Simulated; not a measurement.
Orbital-resolved density of states of TaS$_{2}$

```
CELL_PARAMETERS angstrom
1.66968 -2.89208 0.00000
1.66968 2.89208 0.00000
0.00000 0.00000 23.48460
ATOMIC_POSITIONS crystal
Ta 0.91782 0.08218 0.25000
Ta 0.08218 0.91782 0.75000
S 0.74882 0.25118 0.68405
S 0.74882 0.25118 0.81595
S 0.25118 0.74882 0.31595
S 0.25118 0.74882 0.18405
```

Atom numbers follow the list: Ta1, Ta2, S3, S4, S5, S6.

The cell is the one relaxed in the Materials Project (mp-1217915), not relaxed further here; entries there can be hypothetical.

Spin–orbit coupling is left out, though it moves levels of the heavy atoms by tenths of an eV or more.

All numbers below come from DFT, LDA, all-electron LAPW, scalar-relativistic.

Sampling and basis: a Γ-centred 11×11×2 k mesh, Fermi–Dirac smearing of 0.03 eV, basis error target 1 meV/atom, no spin polarisation.

States per eV for one atom of each kind, in 0.4 eV bins named by their centres, from the Fermi level, projected on a minimal set of Löwdin-orthogonalised atomic shells; orbitals are real harmonics on the Cartesian axes, equal curves share a column, and empty bins are left out, as is all above 6.4 eV, near the top of the computed bands.

Ta1 5d:

```
# E all dz2 dxz=dyz dx2-y2=dxy
-13.5 0.01 0.00 0.00 0.00
-13.1 0.02 0.00 0.00 0.01
-12.7 0.05 0.00 0.00 0.02
-12.3 0.22 0.00 0.03 0.08
-11.9 0.76 0.00 0.35 0.03
-5.5 0.22 0.07 0.00 0.08
-5.1 0.61 0.21 0.02 0.17
-4.7 0.73 0.20 0.13 0.13
-4.3 0.42 0.01 0.21 0.00
-3.9 0.68 0.24 0.06 0.16
-3.5 0.65 0.09 0.09 0.19
-3.1 0.32 0.02 0.07 0.08
-2.7 1.16 0.02 0.52 0.05
-2.3 0.68 0.05 0.15 0.16
-1.9 0.72 0.07 0.13 0.20
-1.5 0.45 0.02 0.16 0.05
-1.1 0.17 0.00 0.08 0.01
-0.7 0.01 0.00 0.00 0.00
-0.3 1.03 0.49 0.00 0.27
0.1 1.66 0.69 0.00 0.49
0.5 0.65 0.28 0.00 0.18
0.9 0.25 0.22 0.00 0.01
2.5 0.18 0.16 0.00 0.01
2.9 1.41 0.49 0.01 0.45
3.3 3.41 0.67 0.35 1.01
3.7 2.16 0.58 0.35 0.44
4.1 1.73 0.14 0.47 0.33
4.5 1.21 0.00 0.52 0.08
4.9 0.45 0.00 0.22 0.00
5.3 1.24 0.00 0.62 0.00
5.7 0.27 0.01 0.13 0.00
6.1 0.04 0.02 0.00 0.01
```

S3 3p:

```
# E all pz px=py
-13.5 0.01 0.01 0.00
-13.1 0.01 0.01 0.00
-12.7 0.02 0.01 0.00
-12.3 0.04 0.02 0.01
-11.9 0.03 0.01 0.01
-5.5 0.35 0.05 0.15
-5.1 0.73 0.18 0.27
-4.7 0.68 0.21 0.23
-4.3 0.56 0.04 0.26
-3.9 1.01 0.58 0.21
-3.5 0.84 0.39 0.22
-3.1 0.49 0.12 0.18
-2.7 1.52 0.20 0.66
-2.3 0.69 0.08 0.31
-1.9 0.90 0.08 0.41
-1.5 1.22 0.67 0.27
-1.1 1.43 0.96 0.24
-0.7 0.10 0.07 0.02
-0.3 0.17 0.10 0.03
0.1 0.24 0.09 0.07
0.5 0.10 0.04 0.03
0.9 0.06 0.05 0.00
2.5 0.01 0.00 0.00
2.9 0.35 0.09 0.13
3.3 0.77 0.14 0.32
3.7 0.30 0.08 0.11
4.1 0.34 0.12 0.11
4.5 0.37 0.11 0.13
4.9 0.19 0.02 0.09
5.3 0.48 0.11 0.19
5.7 0.10 0.06 0.02
6.1 0.05 0.01 0.02
```

Ta1 6s:

```
# E all
-13.9 0.09
-13.5 0.18
-13.1 0.17
-12.7 0.15
-12.3 0.12
-11.9 0.01
-5.5 0.12
-5.1 0.21
-4.7 0.09
-4.3 0.01
-3.9 0.16
-3.5 0.06
-3.1 0.01
-2.7 0.01
-2.3 0.01
-1.9 0.01
-1.5 0.01
-0.3 0.03
0.1 0.02
2.5 0.02
2.9 0.04
3.3 0.04
3.7 0.09
4.1 0.05
4.5 0.01
4.9 0.06
5.3 0.09
5.7 0.25
6.1 0.30
```

S3 3s:

```
# E all
-13.9 0.07
-13.5 0.18
-13.1 0.24
-12.7 0.35
-12.3 1.20
-11.9 1.90
-5.5 0.03
-5.1 0.05
-4.7 0.03
-4.3 0.02
-3.9 0.12
-3.5 0.07
-3.1 0.02
-2.7 0.02
-2.3 0.01
-1.5 0.04
-1.1 0.03
-0.3 0.01
0.1 0.01
0.5 0.01
2.9 0.01
3.3 0.04
3.7 0.04
4.1 0.06
4.5 0.06
4.9 0.02
5.3 0.07
5.7 0.04
6.1 0.02
```

Cost: the run behind this (6 atoms in its input) took 4.6 min on 2 threads of Arm Neoverse V2, with a peak memory of 1.8 GiB. The command was `dft run input.yaml --threads 2 --pin off --max-ram 8192MiB --backend cpu --events-out ev --progress --plain --runs-dir out`. The host was shared, and the program was a development build.
